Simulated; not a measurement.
## Na3PS4: field gradients at two levels of theory

Cell: a Materials Project structure (computed, not necessarily an observed phase).

```cif
data_Na3PS4
_symmetry_space_group_name_H-M 'P-42_1c'
_symmetry_Int_Tables_number 114
_cell_length_a 6.9237
_cell_length_b 6.9237
_cell_length_c 7.0771
_cell_angle_alpha 90.000
_cell_angle_beta 90.000
_cell_angle_gamma 90.000
loop_
_atom_site_label
_atom_site_type_symbol
_atom_site_symmetry_multiplicity
_atom_site_Wyckoff_symbol
_atom_site_fract_x
_atom_site_fract_y
_atom_site_fract_z
Na1 Na 4 d 0.0000 0.5000 0.4197
Na5 Na 2 a 0.0000 0.0000 0.0000
P P 2 b 0.0000 0.0000 0.5000
S S 8 e 0.3098 0.3485 0.1659
```

One atom of each set is listed.

First run. Method: Kohn–Sham DFT, PBE, plane waves and PAW, scalar-relativistic, 420 eV cutoff, Γ-centred 4×4×4 k-points, Fermi–Dirac smearing 0.02 eV.

```tsv
site	V_zz (10²¹ V/m²)	η
Na1	-0.91	0.17
Na5	-0.98	0.00
P	0.060	0.00
S	19.21	0.07
```

Second run. The same atoms and settings, except that the functional is r2SCAN and the cutoff is 500 eV.

Task: What does the second run give?

Result: 

| site | V_zz | η | change of V_zz |
| --- | --- | --- | --- |
| Na1 | -0.95 | 0.16 | -0.04 |
| Na5 | -1.03 | 0.00 | -0.05 |
| P | 0.070 | 0.00 | +0.01 |
| S | 19.37 | 0.07 | +0.16 |

The largest change of V_zz is on S, from 19.21 to 19.37. In per cent, |V_zz| changes by +4 to +6 on Na, +1 on S (all sites that start above 0.5).

For the first run: The largest force is 0.3 eV/Å, so the atoms aren't at the calculated equilibrium and relaxing them would move these values.

Time and hardware: of two timed runs behind this (inputs of 16 atoms), the shorter took 27 s of wall time and the longer 53 s, on one thread of Intel Xeon 6975P-C (Granite Rapids). Launch command: `dft run input.yaml --threads 1 --pin off --max-ram 2560MiB --backend cpu --events-out ev --progress --plain --runs-dir out`. The hosts were shared with other jobs. The program was a development build.
